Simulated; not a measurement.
ZrO2:

```
CELL_PARAMETERS angstrom
5.14870 0.00000 0.00000
0.00000 5.20230 0.00000
-0.84776 0.00000 5.25516
ATOMIC_POSITIONS crystal
Zr 0.27620 0.46030 0.70900
Zr 0.72380 0.96030 0.79100
Zr 0.72380 0.53970 0.29100
Zr 0.27620 0.03970 0.20900
O 0.06940 0.16850 0.84630
O 0.93060 0.66850 0.65370
O 0.93060 0.83150 0.15370
O 0.06940 0.33150 0.34630
O 0.44900 0.74410 0.97920
O 0.55100 0.24410 0.52080
O 0.55100 0.25590 0.02080
O 0.44900 0.75590 0.47920
```

* Program: an electronic-structure code
* Task: relaxation of cell and atoms
* Functional: BLYP
* Dispersion: D4
* Potentials or basis: built-in PAW
* Cutoff: 420 eV (not typed: the program's choice for these potentials)
* k mesh: 5 × 5 × 5
* Occupations: fermi-dirac, width 0.05 eV
* Spin: no spin polarisation

At the start: volume 11.73 Å³/atom.

Question: How do energy, volume and symmetry change on relaxing?

Answer: It ends after 10 steps and the volume is 12.00 Å³/atom (+2.3 %); space group P2_1/c (No. 14, to 0.05 Å).

The path:
| step | energy change (eV) | largest force (eV/Å) | volume (Å³) |
| --- | --- | --- | --- |
| 1 | 0.0000 | 0.1566 | 140.76 |
| 2 | -0.0254 | 0.1035 | 144.23 |
| 3 | -0.0312 | 0.0734 | 143.74 |
| 4 | -0.0319 | 0.0620 | 143.80 |
| 5 | -0.0337 | 0.0369 | 143.61 |
| 6 | -0.0335 | 0.0128 | 143.75 |
| 7 | -0.0333 | 0.0058 | 143.80 |
| 8 | -0.0504 | 0.0064 | 143.80 |
| 9 | -0.0498 | 0.0018 | 143.94 |
| 10 | -0.0504 | 0.0019 | 143.94 |

Final structure:
```cif
data_structure
_symmetry_space_group_name_H-M 'P 1'
_symmetry_Int_Tables_number 1
_cell_length_a 5.1827
_cell_length_b 5.2349
_cell_length_c 5.3766
_cell_angle_alpha 90.000
_cell_angle_beta 99.338
_cell_angle_gamma 90.000
_cell_volume 143.94
loop_
_atom_site_label
_atom_site_type_symbol
_atom_site_fract_x
_atom_site_fract_y
_atom_site_fract_z
_atom_site_occupancy
Zr1 Zr 0.27532 0.45848 0.71020 1
Zr2 Zr 0.72468 0.95848 0.78980 1
Zr3 Zr 0.72468 0.54152 0.28980 1
Zr4 Zr 0.27532 0.04152 0.21020 1
O1 O 0.06585 0.17355 0.84906 1
O2 O 0.93415 0.67355 0.65094 1
O3 O 0.93415 0.82645 0.15094 1
O4 O 0.06585 0.32645 0.34906 1
O5 O 0.44967 0.74339 0.97560 1
O6 O 0.55033 0.24339 0.52440 1
O7 O 0.55033 0.25661 0.02440 1
O8 O 0.44967 0.75661 0.47560 1
```

Caveat: the plane-wave basis is chosen anew once the cell has moved, so the energies of steps on either side of that aren't comparable; the pressure holds a Pulay correction of +0.8 GPa for the finite cutoff; the PAW data sets come from PBE, with cores solved anew for the run's functional, which leaves a small shift of forces and pressure.

The BLYP+D4 cell relaxation behind this (12 atoms in its input) took 2.6 min of wall time on 4 threads of Intel Xeon at 2.5 GHz (Skylake/Cascade Lake), with a peak memory of 0.72 GiB. The command was `dft run input.yaml --threads 4 --pin off --max-ram 11264MiB --backend cpu --events-out ev --progress --plain --runs-dir out`. The host was shared, and the program was a development build.
